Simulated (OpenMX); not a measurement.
# PtS2 (P-3m1) in OpenMX: equation of state

Aim: energy against volume of PtS2 in PBE, for its equilibrium volume and stiffness.

Everything below comes from runs of OpenMX 3.8.5. Logs are shortened: lines on timing, memory, paths and dates and some standing lists are left out, and cuts for length are marked.

## 1. The crystal as given

It takes space group P-3m1 (No. 164, trigonal). The conventional cell has a = 3.543 Å, b = 3.543 Å, c = 5.039 Å, α = 90.00°, β = 90.00°, γ = 120.00°. Around Pt (site symmetry -3m) lie 6 S at 2.34 Å. S (site symmetry 3m) is surrounded by 3 Pt at 2.34 Å.

## 2. Single point, PBE, 17.90 Å³/atom (volume scaled by 0.98)

PtS2.dat

```
System.CurrrentDirectory             ./
System.Name                          PtS2
DATA.PATH                            ./DFT_DATA13
level.of.stdout                      1
level.of.fileout                     0
Species.Number                       2
<Definition.of.Atomic.Species
  Pt  Pt7.0-s3p2d2f1         Pt_PBE13
  S   S7.0-s2p2d1f1          S_PBE13
Definition.of.Atomic.Species>

Atoms.Number                         3
Atoms.SpeciesAndCoordinates.Unit     FRAC
<Atoms.SpeciesAndCoordinates
    1  Pt    0.0000000000    0.0000000000    0.0000000000   8.000  8.000
    2  S     0.6666666667    0.3333333333    0.7730000000   3.000  3.000
    3  S     0.3333333333    0.6666666667    0.2270000000   3.000  3.000
Atoms.SpeciesAndCoordinates>

Atoms.UnitVectors.Unit               Ang
<Atoms.UnitVectors
     3.5194194177    0.0000000000    0.0000000000
    -1.7597097089    3.0479066223    0.0000000000
     0.0000000000    0.0000000000    5.0049815314
Atoms.UnitVectors>

scf.XcType                           GGA-PBE
scf.SpinPolarization                 off
scf.ElectronicTemperature            580.226
scf.maxIter                          100
scf.EigenvalueSolver                 band
scf.Kgrid                            9 9 5
scf.Mixing.Type                      rmm-diisk
scf.Init.Mixing.Weight               0.05
scf.Min.Mixing.Weight                0.001
scf.Max.Mixing.Weight                0.3
scf.Mixing.History                   25
scf.Mixing.StartPulay                8
scf.criterion                        1.0e-8
MD.Type                              nomd
scf.Ngrid                            36 36 60
scf.energycutoff                     400.0
```

Potentials or basis: OpenMX 2013 PBE set, Pt7.0-s3p2d2f1, S7.0-s2p2d1f1, fixed grid of 36 × 36 × 60 points.

The run is started by

```
openmx PtS2.dat -nt 1 > PtS2.std
```

PtS2.out:

```text
Required cutoff energy (Ryd) for 3D-grids = 389.4440
      Used cutoff energy (Ryd) for 3D-grids = 385.5705, 385.5705, 397.1912
  Num. of grids of a-, b-, and c-axes = 36, 36, 60

  Num.Grid1.    36
  Num.Grid2.    36
  Num.Grid3.    60

  Cell_Volume =    362.302782919708 (Bohr^3)
  GridVol     =      0.004659243608 (Bohr^3)
  Cell vectors (bohr) of the grid cell (gtv)
    gtv_a =  0.184742731620,  0.000000000000,  0.000000000000
    gtv_b = -0.092371365813,  0.159991898748,  0.000000000000
    gtv_c =  0.000000000000,  0.000000000000,  0.157634061204
    |gtv_a| =  0.184742731620
    |gtv_b| =  0.184742731622
    |gtv_c| =  0.157634061204

***********************************************************

***********************************************************
                  SCF history at MD= 1
***********************************************************

   SCF=   1  NormRD=  1.000000000000  Uele= -20.869887964219
   SCF=   2  NormRD=  2.180467586236  Uele= -21.088077674471
   SCF=   3  NormRD=  2.131037053106  Uele= -21.110779283664
   SCF=   4  NormRD=  1.117420493969  Uele= -21.612934633825
   SCF=   5  NormRD=  0.637161146414  Uele= -21.855291279118
   SCF=   6  NormRD=  0.437019317472  Uele= -21.878949330273
   SCF=   7  NormRD=  0.307554725537  Uele= -21.873580785251
   SCF=   8  NormRD=  0.216613439466  Uele= -21.869038650425
   SCF=   9  NormRD=  0.005328995591  Uele= -21.855277378104
   SCF=  10  NormRD=  0.003197922861  Uele= -21.850575278343
   SCF=  11  NormRD=  0.002411643958  Uele= -21.853350922644
   SCF=  12  NormRD=  0.000255340820  Uele= -21.852047852339
   SCF=  13  NormRD=  0.000015740267  Uele= -21.852074078657
   SCF=  14  NormRD=  0.000002485453  Uele= -21.852062644013
   SCF=  15  NormRD=  0.000000687771  Uele= -21.852063428106
   SCF=  16  NormRD=  0.000000229602  Uele= -21.852063697568
   SCF=  17  NormRD=  0.000000006150  Uele= -21.852063723669
   SCF=  18  NormRD=  0.000000000939  Uele= -21.852063724132

***********************************************************
        Total energy (Hartree) at MD = 1
***********************************************************

  Uele.        -21.852063724132

  Ukin.         41.857236545539
  UH0.       -1321.127218534121
  UH1.           0.028850385206
  Una.         -31.939333435274
  Unl.         -11.067024361058
  Uxc0.         -9.699044655538
  Uxc1.         -9.699044655538
  Ucore.      1228.987126643547
  Uhub.          0.000000000000
  Ucs.           0.000000000000
  Uzs.           0.000000000000
  Uzo.           0.000000000000
  Uef.           0.000000000000
  UvdW           0.000000000000
  Utot.       -112.658452067237

  Note:
[... 19 lines left out ...]
  (see also PRB 72, 045121(2005) for the energy contributions)

  Chemical potential (Hartree)      -0.164948339952

***********************************************************
           Eigenvalues (Hartree) of SCF KS-eq.
***********************************************************

   Chemical Potential (Hatree) =  -0.16494833995239
   Number of States            =  28.00000000000009
   Eigenvalues
              Up-spin           Down-spin

   kloop=0
   k1=  -0.44444 k2=  -0.44445 k3=  -0.40000

    1   -2.17390100326108  -2.17390100326108
    2   -2.17310664326102  -2.17310664326102
    3   -2.16354870271349  -2.16354870271349
    4   -0.68837424231756  -0.68837424231756
    5   -0.67125550821033  -0.67125550821033
    6   -0.47130588726860  -0.47130588726860
[... 12 lines left out ...]
   19    0.12810823680151   0.12810823680151
   20    0.16749254704858   0.16749254704858
   [... 46 higher levels ...]

   kloop=1
   k1=  -0.44444 k2=  -0.44445 k3=  -0.20000

    1   -2.17390226504656  -2.17390226504656
    2   -2.17310622516857  -2.17310622516857
    3   -2.16355149601653  -2.16355149601653
    4   -0.68697124957337  -0.68697124957337
    5   -0.67445140285517  -0.67445140285517
    6   -0.46680421283950  -0.46680421283950
[... 12 lines left out ...]
   19    0.12394566483526   0.12394566483526
   20    0.17938352801293   0.17938352801293
   [... 46 higher levels ...]

   [... 200 further k-points ...]

   kloop=202
   k1=   0.00000 k2=  -0.00000 k3=   0.00000

    1   -2.17270487518059  -2.17270487518059
    2   -2.17269197051503  -2.17269197051503
    3   -2.16369305120852  -2.16369305120852
    4   -0.76318740687549  -0.76318740687549
    5   -0.63929665637083  -0.63929665637083
    6   -0.45193935552821  -0.45193935552821
[... 12 lines left out ...]
   19    0.10604812386817   0.10604812386817
   20    0.10610027551292   0.10610027551292
   [... 46 higher levels ...]

***********************************************************
                   Mulliken populations
***********************************************************

  Total spin moment (muB)   0.000000000

                    Up spin      Down spin     Sum           Diff
      1   Pt      7.831002481  7.831002481  15.662004962   0.000000000
[... 39 lines left out ...]
  f5z^2-3r^2  0    0.009967985  0.009967985   0.019935971   0.000000000
  f5xz^2-xr^2 0    0.014957799  0.014957799   0.029915597   0.000000000
  f5yz^2-yr^2 0    0.014955391  0.014955391   0.029910783   0.000000000
  fzx^2-zy^2  0    0.019168222  0.019168222   0.038336443   0.000000000
  fxyz        0    0.019185644  0.019185644   0.038371287   0.000000000
  fx^3-3*xy^2 0    0.018215680  0.018215680   0.036431360   0.000000000
  f3yx^2-y^3  0    0.019562555  0.019562555   0.039125110   0.000000000
   sum over m      0.116013275  0.116013275   0.232026551   0.000000000
   sum over m+mul  0.116013275  0.116013275   0.232026551   0.000000000

    2    S          Up spin      Down spin     Sum           Diff
            multiple
  s           0    0.925370695  0.925370695   1.850741391   0.000000000
   sum over m      0.925370695  0.925370695   1.850741391   0.000000000
  s           1    0.003622477  0.003622477   0.007244954   0.000000000
   sum over m      0.003622477  0.003622477   0.007244954   0.000000000
   sum over m+mul  0.928993172  0.928993172   1.857986345   0.000000000
  px          0    0.662926934  0.662926934   1.325853867   0.000000000
  py          0    0.662917065  0.662917065   1.325834130   0.000000000
  pz          0    0.730680686  0.730680686   1.461361373   0.000000000
   sum over m      2.056524685  2.056524685   4.113049370   0.000000000
  px          1    0.002372127  0.002372127   0.004744255   0.000000000
  py          1    0.002343930  0.002343930   0.004687860   0.000000000
  pz          1    0.003445238  0.003445238   0.006890476   0.000000000
   sum over m      0.008161296  0.008161296   0.016322591   0.000000000
   sum over m+mul  2.064685981  2.064685981   4.129371961   0.000000000
  d3z^2-r^2   0    0.021643283  0.021643283   0.043286566   0.000000000
  dx^2-y^2    0    0.028267896  0.028267896   0.056535792   0.000000000
  dxy         0    0.028263356  0.028263356   0.056526713   0.000000000
  dxz         0    0.025287894  0.025287894   0.050575788   0.000000000
  dyz         0    0.025279813  0.025279813   0.050559626   0.000000000
   sum over m      0.128742242  0.128742242   0.257484484   0.000000000
   sum over m+mul  0.128742242  0.128742242   0.257484484   0.000000000
  f5z^2-3r^2  0   -0.000451903 -0.000451903  -0.000903806   0.000000000
  f5xz^2-xr^2 0   -0.009839110 -0.009839110  -0.019678221   0.000000000
  f5yz^2-yr^2 0   -0.009841929 -0.009841929  -0.019683858   0.000000000
  fzx^2-zy^2  0   -0.004014806 -0.004014806  -0.008029613   0.000000000
  fxyz        0   -0.004011574 -0.004011574  -0.008023148   0.000000000
  fx^3-3*xy^2 0   -0.009236025 -0.009236025  -0.018472050   0.000000000
  f3yx^2-y^3  0   -0.000527288 -0.000527288  -0.001054575   0.000000000
   sum over m     -0.037922635 -0.037922635  -0.075845271   0.000000000
   sum over m+mul -0.037922635 -0.037922635  -0.075845271   0.000000000

    3    S          Up spin      Down spin     Sum           Diff
            multiple
  s           0    0.925370695  0.925370695   1.850741391   0.000000000
   sum over m      0.925370695  0.925370695   1.850741391   0.000000000
  s           1    0.003622477  0.003622477   0.007244954   0.000000000
   sum over m      0.003622477  0.003622477   0.007244954   0.000000000
   sum over m+mul  0.928993172  0.928993172   1.857986345   0.000000000
  px          0    0.662926934  0.662926934   1.325853867   0.000000000
  py          0    0.662917065  0.662917065   1.325834130   0.000000000
  pz          0    0.730680686  0.730680686   1.461361373   0.000000000
   sum over m      2.056524685  2.056524685   4.113049370   0.000000000
  px          1    0.002372127  0.002372127   0.004744255   0.000000000
  py          1    0.002343930  0.002343930   0.004687860   0.000000000
  pz          1    0.003445238  0.003445238   0.006890476   0.000000000
   sum over m      0.008161296  0.008161296   0.016322591   0.000000000
   sum over m+mul  2.064685981  2.064685981   4.129371961   0.000000000
  d3z^2-r^2   0    0.021643283  0.021643283   0.043286566   0.000000000
  dx^2-y^2    0    0.028267896  0.028267896   0.056535792   0.000000000
  dxy         0    0.028263356  0.028263356   0.056526713   0.000000000
  dxz         0    0.025287894  0.025287894   0.050575788   0.000000000
  dyz         0    0.025279813  0.025279813   0.050559626   0.000000000
   sum over m      0.128742242  0.128742242   0.257484484   0.000000000
   sum over m+mul  0.128742242  0.128742242   0.257484484   0.000000000
  f5z^2-3r^2  0   -0.000451903 -0.000451903  -0.000903806   0.000000000
  f5xz^2-xr^2 0   -0.009839110 -0.009839110  -0.019678221   0.000000000
  f5yz^2-yr^2 0   -0.009841929 -0.009841929  -0.019683858   0.000000000
  fzx^2-zy^2  0   -0.004014806 -0.004014806  -0.008029613   0.000000000
  fxyz        0   -0.004011574 -0.004011574  -0.008023148   0.000000000
  fx^3-3*xy^2 0   -0.009236025 -0.009236025  -0.018472050   0.000000000
  f3yx^2-y^3  0   -0.000527288 -0.000527288  -0.001054575   0.000000000
   sum over m     -0.037922635 -0.037922635  -0.075845271   0.000000000
   sum over m+mul -0.037922635 -0.037922635  -0.075845271   0.000000000

***********************************************************
       xyz-coordinates (Ang) and forces (Hartree/Bohr)
***********************************************************

<coordinates.forces
  3
    1    Pt     0.00000   0.00000   0.00000  -0.000000000095 -0.000000000000  0.000000000003
    2     S     1.75971   1.01597   3.86885  -0.000126479670  0.000144137615 -0.038267180793
    3     S    -0.00000   2.03194   1.13613   0.000126479764 -0.000144137615  0.038267180793
coordinates.forces>

***********************************************************
       Fractional coordinates of the final structure
***********************************************************

     1     Pt     0.00000000000000   0.00000000000000   0.00000000000000
     2      S     0.66666666670000   0.33333333330000   0.77300000000000
     3      S     0.33333333330000   0.66666666670000   0.22700000000000
```

Wall time 2.3 min (1 thread of Arm Neoverse V2, shared host); peak memory 0.95 GiB.

What came out:

```yaml
Free_energy: -3065.5927 eV
Largest_force: 1.968 eV/Å
Band_gap_on_the_k_mesh: 1.05 eV, indirect (least direct gap 1.09 eV)
Mulliken_charges: Pt +0.34; S -0.17 e
```

Caveat: Mulliken charges move with the basis; spin-orbit coupling is left out, which moves the levels of the heavy elements; an odd mesh through Γ misses points on the zone boundary, where band edges often lie; the basis of atomic orbitals isn't converged, which shifts pressures, moduli and gaps; forces of over 1 eV/Å show positions far from the minimum, so gaps and moduli don't describe the material at rest.

## 3. Single point, PBE, 18.63 Å³/atom (volume scaled by 1.02)

PtS2.dat, as its differences from that of step 2:

```diff
@@ -21,5 +21,5 @@
 <Atoms.UnitVectors
-     3.5194194177    0.0000000000    0.0000000000
-    -1.7597097089    3.0479066223    0.0000000000
-     0.0000000000    0.0000000000    5.0049815314
+     3.5666655845    0.0000000000    0.0000000000
+    -1.7833327923    3.0888230030    0.0000000000
+     0.0000000000    0.0000000000    5.0721705089
 Atoms.UnitVectors>
```

Potentials or basis: OpenMX 2013 PBE set, Pt7.0-s3p2d2f1, S7.0-s2p2d1f1, fixed grid of 36 × 36 × 60 points.

The run is started by

```
openmx PtS2.dat -nt 1 > PtS2.std
```

Run time: 2.2 min. Hardware: 1 thread of Arm Neoverse V2, shared host; peak memory 0.93 GiB.

The run converged. Its results:

```
Free energy            : -3065.7897 eV
Largest force          : 1.298 eV/Å
Band gap on the k mesh : 1.00 eV, indirect (least direct gap 1.04 eV)
Mulliken charges       : Pt +0.34; S -0.17 e
```

Caveat: Mulliken charges move with the basis; spin-orbit coupling is left out, which moves the levels of the heavy elements; an odd mesh through Γ misses points on the zone boundary, where band edges often lie; the basis of atomic orbitals isn't converged, which shifts pressures, moduli and gaps; forces of over 1 eV/Å show positions far from the minimum, so gaps and moduli don't describe the material at rest.

## 4. Single point, PBE, 17.53 Å³/atom (volume scaled by 0.96)

PtS2.dat, as its differences from that of step 3:

```diff
@@ -21,5 +21,5 @@
 <Atoms.UnitVectors
-     3.5666655845    0.0000000000    0.0000000000
-    -1.7833327923    3.0888230030    0.0000000000
-     0.0000000000    0.0000000000    5.0721705089
+     3.4953130487    0.0000000000    0.0000000000
+    -1.7476565244    3.0270298944    0.0000000000
+     0.0000000000    0.0000000000    4.9706997601
 Atoms.UnitVectors>
```

The run is started by

```
openmx PtS2.dat -nt 1 > PtS2.std
```

Run time: 2.5 min. Hardware: 1 thread of Arm Neoverse V2, shared host; peak memory 0.99 GiB.

The run converged. Its results:

| Property | Result |
| --- | --- |
| Free energy | -3065.4538 eV |
| Largest force | 2.348 eV/Å |
| Band gap on the k mesh | 1.07 eV, indirect (least direct gap 1.11 eV) |
| Mulliken charges | Pt +0.33; S -0.17 e |

Caveat: Mulliken charges move with the basis; spin-orbit coupling is left out, which moves the levels of the heavy elements; an odd mesh through Γ misses points on the zone boundary, where band edges often lie; the basis of atomic orbitals isn't converged, which shifts pressures, moduli and gaps; forces of over 1 eV/Å show positions far from the minimum, so gaps and moduli don't describe the material at rest.

## 5. Single point, PBE, 18.99 Å³/atom (volume scaled by 1.04)

PtS2.dat, as its differences from that of step 4:

```diff
@@ -21,5 +21,5 @@
 <Atoms.UnitVectors
-     3.4953130487    0.0000000000    0.0000000000
-    -1.7476565244    3.0270298944    0.0000000000
-     0.0000000000    0.0000000000    4.9706997601
+     3.5898263996    0.0000000000    0.0000000000
+    -1.7949131998    3.1088808573    0.0000000000
+     0.0000000000    0.0000000000    5.1051076040
 Atoms.UnitVectors>
```

The run is started by

```
openmx PtS2.dat -nt 1 > PtS2.std
```

Run time: 2.2 min. Hardware: 1 thread of Arm Neoverse V2, shared host; peak memory 0.91 GiB.

Results (log left out):

```yaml
Free_energy: -3065.8525 eV
Largest_force: 1.000 eV/Å
Band_gap_on_the_k_mesh: 0.97 eV, indirect (least direct gap 1.02 eV)
Mulliken_charges: Pt +0.35; S -0.17 e
```

Caveat: Mulliken charges move with the basis; spin-orbit coupling is left out, which moves the levels of the heavy elements; an odd mesh through Γ misses points on the zone boundary, where band edges often lie; the basis of atomic orbitals isn't converged, which shifts pressures, moduli and gaps; forces of over 1 eV/Å show positions far from the minimum, so gaps and moduli don't describe the material at rest.

## 6. Single point, PBE, 17.17 Å³/atom (volume scaled by 0.94)

PtS2.dat, as its differences from that of step 5:

```diff
@@ -21,5 +21,5 @@
 <Atoms.UnitVectors
-     3.5898263996    0.0000000000    0.0000000000
-    -1.7949131998    3.1088808573    0.0000000000
-     0.0000000000    0.0000000000    5.1051076040
+     3.4708695004    0.0000000000    0.0000000000
+    -1.7354347502    3.0058611606    0.0000000000
+     0.0000000000    0.0000000000    4.9359384846
 Atoms.UnitVectors>
```

Potentials or basis: OpenMX 2013 PBE set, Pt7.0-s3p2d2f1, S7.0-s2p2d1f1, fixed grid of 36 × 36 × 60 points.

The run is started by

```
openmx PtS2.dat -nt 1 > PtS2.std
```

It took 2.5 min on 1 thread of Arm Neoverse V2, shared host; peak memory 1 GiB.

It converged, with:

| Item | Value |
| --- | --- |
| Free energy | -3065.2838 eV |
| Largest force | 2.761 eV/Å |
| Band gap on the k mesh | 1.10 eV, indirect (least direct gap 1.14 eV) |
| Mulliken charges | Pt +0.33; S -0.16 e |

Caveat: Mulliken charges move with the basis; spin-orbit coupling is left out, which moves the levels of the heavy elements; an odd mesh through Γ misses points on the zone boundary, where band edges often lie; the basis of atomic orbitals isn't converged, which shifts pressures, moduli and gaps; forces of over 1 eV/Å show positions far from the minimum, so gaps and moduli don't describe the material at rest.

## 7. Single point, PBE, 19.36 Å³/atom (volume scaled by 1.06)

PtS2.dat, as its differences from that of step 6:

```diff
@@ -21,5 +21,5 @@
 <Atoms.UnitVectors
-     3.4708695004    0.0000000000    0.0000000000
-    -1.7354347502    3.0058611606    0.0000000000
-     0.0000000000    0.0000000000    4.9359384846
+     3.6126921524    0.0000000000    0.0000000000
+    -1.8063460762    3.1286831800    0.0000000000
+     0.0000000000    0.0000000000    5.1376250896
 Atoms.UnitVectors>
```

The run is started by

```
openmx PtS2.dat -nt 1 > PtS2.std
```

It took 2.1 min on 1 thread of Arm Neoverse V2, shared host; peak memory 0.9 GiB.

The run converged. Its results:

- Free energy: -3065.8946 eV
- Largest force: 0.729 eV/Å
- Band gap on the k mesh: 0.95 eV, indirect (least direct gap 1.00 eV)
- Mulliken charges: Pt +0.35; S -0.17 e

Caveat: Mulliken charges move with the basis; spin-orbit coupling is left out, which moves the levels of the heavy elements; an odd mesh through Γ misses points on the zone boundary, where band edges often lie; the basis of atomic orbitals isn't converged, which shifts pressures, moduli and gaps.

## 8. Equation of state, PBE

This step only gathers the single runs of the series.

Results (log left out):

* Equilibrium volume: 20.05 Å³/atom (rough: see the caveat)
* Bulk modulus at fixed shape and positions: 126 GPa (rough)

Energy against volume, from the lowest point:
```tsv
volume (Å³/atom)	energy (meV/atom)
17.165	203.62
17.531	146.94
17.896	100.66
18.261	63.63
18.626	34.99
18.992	14.04
19.357	0.00
```

Caveat: the minimum lies near or beyond the end of the volumes run; volumes in these bases differ from converged ones by about 1 %, for some elements by several; the cell was scaled at fixed shape and fractional positions, which overstates the stiffness of a crystal with free parameters, most of all of layers and chains; the basis of atomic orbitals isn't converged, which shifts pressures, moduli and gaps. Spin-orbit coupling is left out, which matters for the levels of Pt.
